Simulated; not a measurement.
## NbRh: the effect of Hubbard term

The system is NbRh.

```
Rh Nb
1.0
     2.84200    0.00000    0.00000
     0.00000    2.84200    0.00000
     0.00000    0.00000    3.80900
Rh Nb
1 1
Direct
  0.50000 0.50000 0.50000
  0.00000 0.00000 0.00000
```

Alike in all runs:

```yaml
Program: an electronic-structure code
Task: density of states
Functional: r2SCAN
Potentials_or_basis: all-electron LAPW, scalar-relativistic
Cutoff: 247 eV (chosen from the basis error)
Basis_error_allowed: 0.001 eV/atom
k_mesh: 9 × 9 × 7
Occupations: fermi-dirac, width 0.05 eV
Spin: no spin polarisation
```

| Hubbard term | pressure (GPa) |
| --- | --- |
| none | 3.7 |
| Nb d U = 2 eV, Rh d U = 2 eV | 5.0 |
| Nb d U = 3 eV, Rh d U = 3 eV | ? |
| Nb d U = 4 eV, Rh d U = 4 eV | 7.6 |
| Nb d U = 5 eV, Rh d U = 5 eV | 10.2 |
| Nb d U = 6 eV, Rh d U = 6 eV | 13.7 |
| Nb d U = 8 eV, Rh d U = 8 eV | 27.7 |

Problem. What does the run with Hubbard term Nb d U = 3 eV, Rh d U = 3 eV give?

Solution. Pressure 5.9 GPa.

Worked out: A parabola through the other rows of the pressure, of slope 1.77 GPa per eV there, gives 4.9 GPa, against the run's 5.9.

Caveats: the density of states is complete only up to the lowest level of the last band computed; U is the effective U less J, on atomic orbitals that reach past the spheres (some runs); U without spin polarisation on a metal has little footing (some runs); the U is typed as a test and isn't derived for this compound (some runs).

Timing: 7 timed runs behind this (inputs of 2 atoms) took 45 to 81 s of wall time each (median 61 s), on one thread of Arm Neoverse N1. Launch command: `dft run input.yaml --threads 1 --pin off --max-ram 3072MiB --backend cpu --events-out ev --progress --plain --runs-dir out`. The hosts were shared, so the times are rough. The program was a development build.
